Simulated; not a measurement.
VH₂: enthalpy against pressure

VH₂, Fm-3m, a = 4.210 Å. The structure is a COD entry; whether it is the stable form wasn't checked. The program: PBE, PAW, 420 eV, Γ-centred 16×16×16 mesh on 3 atoms, Gaussian smearing 0.10 eV; no spin polarisation. Cell and atoms are relaxed at each pressure, and no other structure is tried, so the rows at high pressure may lie past a change of phase. y is the enthalpy over the state at zero pressure; there V0 = 6.219 Å³/atom. The pressures are the targets, met within 0.06 GPa.

| P (GPa) | y (eV/atom) |
| --- | --- |
| -3.0 | -0.1174 |
| 0.0 | 0.0000 |
| 3.0 | 0.1154 |
| 8.0 | 0.3038 |
| 15.0 | 0.5600 |
| 30.0 | ? |
| 60.0 | 2.0587 |

Q: Fit y = c1 P + c2 P² + c3 P³ to the other rows, say what c1 and c2 mean, and predict the missing value.

A: Least squares on the rows shown. y = 0.038788 P − 0.00010464 P² + 5.0042×10⁻⁷ P³. Since dH/dP = V, c1 is V0: 0.038788 eV/GPa × 160.2 = 6.214 Å³ against 6.219; c2 = −V0/(2B0) gives B0 = 185 GPa, where a Birch–Murnaghan fit to the volumes of the same runs (not shown) gives 174 GPa: a cubic over this range folds the higher terms into c2. At P = 30.0 the fit asked for gives 1.0830 eV/atom. The run gave 1.0846 eV/atom, so the fit is 0.0016 eV/atom too low, 0.074 % of the span of the series, against an rms of 0.00005 eV/atom on the fitted rows. With a term in P⁴ added, a fit to the same known rows predicts 1.0849 eV/atom, so most of the miss is curvature that the known rows already hold. Also, this row ran on the mesh 18×18×18, its neighbour on 16×16×16, which can shift it a little.

The mesh isn't the same in all rows (16×16×16, 18×18×18).

Run times: 7 of the runs behind this (inputs of 3 atoms) took 1.7 to 20 s of wall time each (median 16 s), on 1 to 4 threads of AMD EPYC 9R45 (Zen 5), where recorded. For example: PBE cell relaxation, 1.7 s on 4 threads. Some hosts were shared with other jobs. The program was a development build.
